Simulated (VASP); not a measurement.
A run of VASP 6.6.1:

File POSCAR:

```
RbAu
1.0
    4.0980000000      0.0000000000      0.0000000000
    0.0000000000      4.0980000000      0.0000000000
    0.0000000000      0.0000000000      4.0980000000
Rb Au
1 1
Direct
    0.5000000000      0.5000000000      0.5000000000
    0.0000000000      0.0000000000      0.0000000000
```

Contents of INCAR.step1:

```
SYSTEM = RbAu
PREC = Accurate ; ENCUT = 520
EDIFF = 1E-6 ; ISMEAR = -1
SIGMA = 0.05 ; LREAL = .FALSE.
LASPH = .TRUE. ; NELM = 100
ALGO = Normal ; ISIF = 2
LWAVE = .FALSE. ; LCHARG = .TRUE.
LMAXMIX = 4 ; GGA = PE
NBANDS = 17
```

The input KPOINTS.step1:

```
Automatic mesh
0
G
  9 9 9
  0 0 0
```

File INCAR.step2:

```
SYSTEM = RbAu
PREC = Accurate ; ENCUT = 520
EDIFF = 1E-6 ; ISMEAR = -5
SIGMA = 0.05 ; LREAL = .FALSE.
LASPH = .TRUE. ; NELM = 100
ALGO = Normal ; ISIF = 2
LWAVE = .FALSE. ; LCHARG = .FALSE.
LMAXMIX = 4 ; GGA = PE
LORBIT = 10 ; NBANDS = 17
NEDOS = 1001 ; ICHARG = 11
```

KPOINTS.step2

```
Automatic mesh
0
G
  14 14 14
  0 0 0
```

Potentials or basis: VASP PAW PBE potentials, release 64 (Rb_sv, Au).

Launch:

```sh
$ cat potpaw_PBE.64/Rb_sv/POTCAR potpaw_PBE.64/Au/POTCAR > POTCAR
$ cp INCAR.step1 INCAR
$ cp KPOINTS.step1 KPOINTS
$ mpirun -np 1 vasp_std > vasp.out
$ cp INCAR.step2 INCAR
$ cp KPOINTS.step2 KPOINTS
$ mpirun -np 1 vasp_std > vasp.out
```

Hardware: 1 thread of Intel(R) Xeon(R) 6975P-C (Granite Rapids), on a shared host.

Question: Estimate the wall time of this run.

Answer: Wall time 40 s on 1 thread of Intel(R) Xeon(R) 6975P-C (Granite Rapids), with other jobs on the host, peak memory 0.26 GiB. Counts: scf iterations 7, k points 120.
